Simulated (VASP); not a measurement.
**HoBi under changes of volume**

One of the cells (29.859 Å³/atom); the others are scaled copies at fixed shape and fractional positions:

```
Bi Ho
1.0
     3.90874    0.00000    0.00000
     0.00000    3.90874    0.00000
     0.00000    0.00000    3.90874
Bi Ho
1 1
Direct
  0.50000 0.50000 0.50000
  0.00000 0.00000 0.00000
```

Measurements of this composition are mostly on another form, of space group No. 225.

- Program: VASP 6.6.1
- Functional: PBE
- Potentials or basis: VASP PAW PBE potentials, release 64 (Bi_d, Ho)
- Cutoff: 520 eV
- k mesh: 7 × 7 × 7
- Occupations: fermi-dirac, width 0.05 eV
- Spin: collinear spin, ferromagnetic start
- Starting moments: [0.0, 4.0] μB

| volume (Å³/atom) | energy over the lowest point (meV/atom) | pressure (GPa) | moment (μB per cell) |
| --- | --- | --- | --- |
| 27.517 | ? | ? | ? |
| 28.103 | 35.62 | 4.4 | 3.51 |
| 28.688 | 21.12 | 3.4 | 3.50 |
| 29.859 | 3.81 | 1.4 | 3.48 |
| 30.445 | 0.35 | 0.4 | 3.47 |
| 31.030 | 0.00 | -0.4 | 3.46 |

Q: What does the run at 27.517 Å³/atom give?

A: Energy over the lowest point 54.60 meV/atom; pressure 5.9 GPa; moment 3.52 μB per cell.

Worked out: A Birch-Murnaghan fit of order 3 (a polynomial in V^(-2/3)) to the other rows has its minimum at 30.81 Å³/atom with B0 = V·E''(V) = 42 GPa and B' = 3.5. It gives 54.53 meV/atom at 27.517 Å³/atom, against the run's 54.60, and -dE/dV = 5.8 GPa, against 5.9. A straight line through the other rows of the moment, of slope -0.0171 μB per Å³/atom, extrapolates to 3.52 μB, against the run's 3.52.

Energies are extrapolated to zero smearing.

Caveats: the magnetic or orbital state may not be the lowest; without U or exact exchange the f levels are misplaced, which can close gaps and shift moments and volumes.

Cost: 6 timed runs behind this (PBE equation of state; inputs of 2 atoms) took 57 to 82 s of wall time each (median 73 s), on one MPI rank of Intel Xeon Platinum 8559C (Emerald Rapids). Launch command: `mpirun -np 1 vasp_std > vasp.out`. The hosts were shared with other jobs, which can slow a run.
